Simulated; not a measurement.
TaN: pressure as volume scale varies

Periodic Kohn-Sham DFT of a crystal at fixed atoms, scaled to volume_scale times the given cell; pressure positive in compression, energy less spherical unpolarised free atoms, largest_vzz the field gradient of largest size among the nuclei. The results are calculated, by an electronic-structure code.

The cell before it is scaled or strained (space group P6_3/mmc, No. 194):
```
cell vectors (Å)
   3.0480     0.0000     0.0000
  -1.5240     2.6396     0.0000
   0.0000     0.0000     4.9180
atoms (fractions of the cell vectors)
Ta  0.00000  0.00000  0.00000
Ta  0.00000  0.00000  0.50000
N   0.33333  0.66667  0.25000
N   0.66667  0.33333  0.75000
```

Settings of every row: method frozen-core PAW; functional PBE; relativity scalar; k mesh 9x9x5; filling fermi-dirac; smearing width 0.01 eV; wave cutoff 420 eV; paw set soft_2.

Atom start moment: 0 on all atoms.

Limits: all rows lie far from zero pressure; cell far from its zero-pressure volume; field gradient without spin-orbit coupling on heavy atoms; no gap: field gradients move with the k mesh; no spin-orbit coupling on heavy atoms.

| row | volume scale | V (Å³/atom) | pressure (GPa) | largest V_zz (1e21 V/m^2) |
| --- | --- | --- | --- | --- |
| 1 | 0.94 | 9.298 | 96.893 | -18.981 |
| 2 | 0.96 | 9.496 | 83.269 | -19.539 |
| 3 | 0.98 | 9.694 | 70.895 | -20.034 |
| 4 | 0.99 | 9.793 | 65.132 | -20.258 |
| 5 | 1 | 9.892 | 59.637 | -20.482 |
| 6 | 1.01 | 9.991 | ? | ? |
| 7 | 1.02 | 10.09 | 49.393 | -20.896 |
| 8 | 1.04 | 10.288 | 40.08 | -21.268 |
| 9 | 1.06 | 10.485 | 31.613 | -21.617 |

Question: what pressure should row 6 give?

Worked fit of pressure. Take u = (V_r/V)^(2/3) − 1 with V_r = 9.8425 Å³ an atom, which is twice the finite (Eulerian) strain; such expansions in the strain, on which the Birch-Murnaghan equation of state is built, carry the rest volume and the bulk modulus. The shown rows have u = 0.03867, 0.02418, 0.01019, 0.00337, -0.00334, -0.01642, -0.02908, -0.04128. Least squares give pressure = 62.3519 + 819.121 × u + 1863.1 × u² + 1392 × u³ GPa; a parabola predicts inner rows, each left out in turn, worse (root mean square 0.022 against 0.0063 GPa). The rows lie off it by -0.001, 0.002, 0.001, -0.002, 0.000, -0.005, 0.007, -0.002 (root mean square 0.0033 GPa). The withheld row has u = -0.00993, so the fit gives 62.3519 + 819.121 × (-0.00993) + 1863.1 × (-0.00993)² + 1392 × (-0.00993)³ = 54.400 GPa.

The calculation gave 54.394 GPa. The fit lies 0.006 GPa (0.0092 % of the column's range) above it; its largest miss of a shown row is 0.007 GPa.

The other values of row 6: largest V_zz -20.692 1e21 V/m^2.

Run times: 9 timed runs behind this (inputs of 4 atoms) took 3.2 to 48 s of wall time each (median 3.6 s), on one thread of various Arm Neoverse and Intel Xeon processors. Launch command: `dft run input.yaml --threads 1 --pin off --max-ram 4096MiB --backend cpu --events-out ev --progress --plain --runs-dir out`. The hosts were shared with other jobs. The program was a development build.
